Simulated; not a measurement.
Runs of the program on Te. The structure is trigonal, space group P3_121 (No. 152). Conventional cell: a = 4.454 Å, b = 4.454 Å, c = 5.924 Å, α = 90.00°, β = 90.00°, γ = 120.00°. Te (site symmetry 2) is surrounded by 2 Te at 2.86 Å.

```tsv
task	level	spin	cell	k mesh	cutoff (eV)	points for each segment of the path	gap on the mesh (eV)	pressure (GPa)	relaxed volume (Å³/atom)	largest force (eV/Å)
band structure	PBE	SOC, no magnetisation	as given	5 × 5 × 4	420	14	-	1.8	-	0.16
band structure	BLYP	off	as given	7 × 7 × 5	420	14	-	5.1	-	0.22
relaxation of cell and atoms	LDA	off	relaxed	7 × 7 × 5	420	-	0.42	0.0	31.38	-
band structure	r2SCAN50	off	as given	4 × 4 × 3	500	4	-	-1.5	-	(c)
relaxation of cell and atoms	revPBE+D4	off	relaxed	7 × 7 × 5	420	-	(b)	0.0	31.38	0.01
band structure	r2SCAN	off	as given	7 × 7 × 5	500	14	-	(a)	-	0.09
relaxation of cell and atoms	revPBE	off	relaxed	7 × 7 × 5	420	-	0.83	0.0	38.26	-
relaxation of cell and atoms	BLYP	off	relaxed	7 × 7 × 5	420	-	1.12	0.0	46.77	-
```

Alike in all rows: potentials or basis built-in PAW; smearing fermi-dirac 0.05 eV.

Fill in the values left out.

(a) 0.9; (b) 0.48; (c) 0.93.

Caveats: spin-orbit coupling is left out, which moves the levels of the heavy elements (some runs); the PAW data sets come from PBE, with cores solved anew for the run's functional, which leaves a small shift of forces and pressure (some runs); odd divisions of the mesh miss points on the zone boundary, where band edges often lie, so the gap on the mesh can be too wide (some runs); the plane-wave basis is chosen anew once the cell has moved, so the energies of steps on either side of that aren't comparable (some runs); the thresholds are loose for stress (some runs); the volume moved by +13 % from the deposited cell, more than functionals usually miss (some runs); the volume moved by over 15 % (some runs).

A k mesh can miss the band edges, and rows without SOC leave out spin-orbit coupling on Te.

Cost: 8 timed runs behind this (inputs of 3 atoms) took 16 s to 7.1 min of wall time each (median 41 s), on 2 threads of Arm Neoverse V1 or Intel Xeon at 2.7 GHz. Among them: BLYP band structure, 16 s; revPBE+D4 cell relaxation, 22 s; r2SCAN band structure, 28 s; revPBE cell relaxation, 53 s; BLYP cell relaxation, 1.7 min; r2SCAN50 band structure, 7.1 min. Launch command: `dft run input.yaml --threads 2 --pin off --max-ram 5632MiB --backend cpu --events-out ev --progress --plain --runs-dir out`. This isn't a like-for-like benchmark. The hosts were shared with other jobs. The program was a development build.
